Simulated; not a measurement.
Input and command of a calculation (plane waves; scalar-relativistic PAW potentials unless the input names others):

```yaml
crystal:
  lattice:
    - [3.2028600916, 0.0, 0.0]
    - [-1.6014300458, 2.7737582041, 0.0]
    - [0.0, 0.0, 11.2593673346]
  atoms:
    - { symbol: Ti, position: [0.3333333333, 0.6666666667, 0.0991413609] }
    - { symbol: Ti, position: [0.6666666667, 0.3333333333, 0.5991413609] }
    - { symbol: Ti, position: [0.3333333333, 0.6666666667, 0.4008586391] }
    - { symbol: Ti, position: [0.6666666667, 0.3333333333, 0.9008586391] }
    - { symbol: C, position: [0.0, 0.0, 0.0] }
    - { symbol: C, position: [0.0, 0.0, 0.5] }
    - { symbol: S, position: [0.6666666667, 0.3333333333, 0.25] }
    - { symbol: S, position: [0.3333333333, 0.6666666667, 0.75] }
basis:
  ecutwfc: 420
kpoints:
  mp_grid: { grid: [12, 12, 4] }
hamiltonian:
  xc: pbe
scf:
  occupations: { method: gaussian, width: 1.0 }
  max_iter: 100
output:
  forces: true
  eigenvalues: true
  stress: true
```

```bash
dft run input.yaml --threads 1 --pin off --max-ram 2560MiB --backend cpu --events-out ev --progress --plain --runs-dir out
```

Abridged log:
```
Basis set: ecut = 420 eV, 1969 PW (Γ), exchange–correlation on 48×48×160 points (8 copies of the dense FFT grid, shifted against one another)
Bands: 47, of which v1, the nominal top of the filled ones, is band 34 counted from 1 (33 counted from 0)
Symmetry: 24 space group operations
k-points: 57 of 576
SCF iter   1: F=—  HF=-12315.561987 eV  |F-HF|=—  |Δ(HF+E_count)|=         —  Δρ=3.77e-3  dr2=1.60e-2  ethr=1.77e-3  ⟨swp⟩=4.9  Hψ=9962  notcnv=0
SCF iter   2: F=—  HF=-12315.557680 eV  |F-HF|=—  |Δ(HF+E_count)|=   4.31e-3  Δρ=1.61e-3  dr2=2.87e-3  ethr=2.36e-5  ⟨swp⟩=2.0  Hψ=3269  notcnv=0
SCF iter   3: F=—  HF=-12315.557516 eV  |F-HF|=—  |Δ(HF+E_count)|=   1.63e-4  Δρ=4.21e-4  dr2=1.75e-4  ethr=4.23e-6  ⟨swp⟩=2.1  Hψ=3452  notcnv=0
SCF iter   4: F=—  HF=-12315.557525 eV  |F-HF|=—  |Δ(HF+E_count)|=   8.86e-6  Δρ=8.59e-5  dr2=1.01e-5  ethr=2.58e-7  ⟨swp⟩=2.0  Hψ=3756  notcnv=0
SCF iter   5: F=—  HF=-12315.557534 eV  |F-HF|=—  |Δ(HF+E_count)|=   9.21e-6  Δρ=1.88e-5  dr2=1.10e-6  ethr=1.49e-8  ⟨swp⟩=2.9  Hψ=4396  notcnv=0
SCF iter   6: F=-12315.557534 eV  HF=-12315.557534 eV  |F-HF|=4.98e-8  |Δ(HF+E_count)|=   1.39e-7  Δρ=6.06e-6  dr2=6.78e-8  ethr=1.47e-10  ⟨swp⟩=3.8  Hψ=10010  notcnv=0
SCF 1 converged in 6 iterations: F = -12315.557534 eV  dr2 = 6.78e-8
SCF converged after 6 iterations
Free energy (F): -12315.557534 eV
Harris-Foulkes:  -12315.557534 eV  (|F-HF|=4.98e-8)
Internal energy: -12313.994084 eV  (E = F + TS)
E sigma→0 (E₀):  -12314.775809 eV
Entropy (-TS):   -1.563450 eV (-195.431 meV/atom)
Fermi energy:    14.245735 eV
--- Forces (eV/Å), atoms counted from 1 ---
  atom   1  Ti     0.00000000     0.00000000     0.05523010
  atom   2  Ti     0.00000000     0.00000000     0.05523010
  atom   3  Ti     0.00000000     0.00000000    -0.05523010
  atom   4  Ti     0.00000000     0.00000000    -0.05523010
  atom   5  C      0.00000000     0.00000000     0.00000000
  atom   6  C      0.00000000     0.00000000     0.00000000
  atom   7  S      0.00000000     0.00000000     0.00000000
  atom   8  S      0.00000000     0.00000000     0.00000000
--- Stress (GPa, compression-positive) ---
        2.226232       0.000000       0.000000
        0.000000       2.226232       0.000000
        0.000000       0.000000       1.768998
  P = ⅓ Tr σ = 2.0738 GPa (20.738 kbar)
```

Find the fault.

The fault is a smearing of electronvolts (scf.occupations: {"method": "gaussian", "width": 0.1} → {"method": "gaussian", "width": 1.0}, the first being the value of the sound run). Setting it back cures it. The run converged all the same, with an energy at zero smearing 9.83 meV/atom above the reference's, pressure 2.07 GPa, largest force 0.055 eV/Å, no gap on the mesh, so convergence alone doesn't show that an input is right. A reference run on usual settings, whose relaxation ended at this geometry, converged, and the end of its own relaxation has pressure 0.04 GPa, largest force 0.007 eV/Å, no gap on the mesh.

The run took 15 s on 1 thread of Arm Neoverse V1 (shared host), peak memory 0.48 GiB.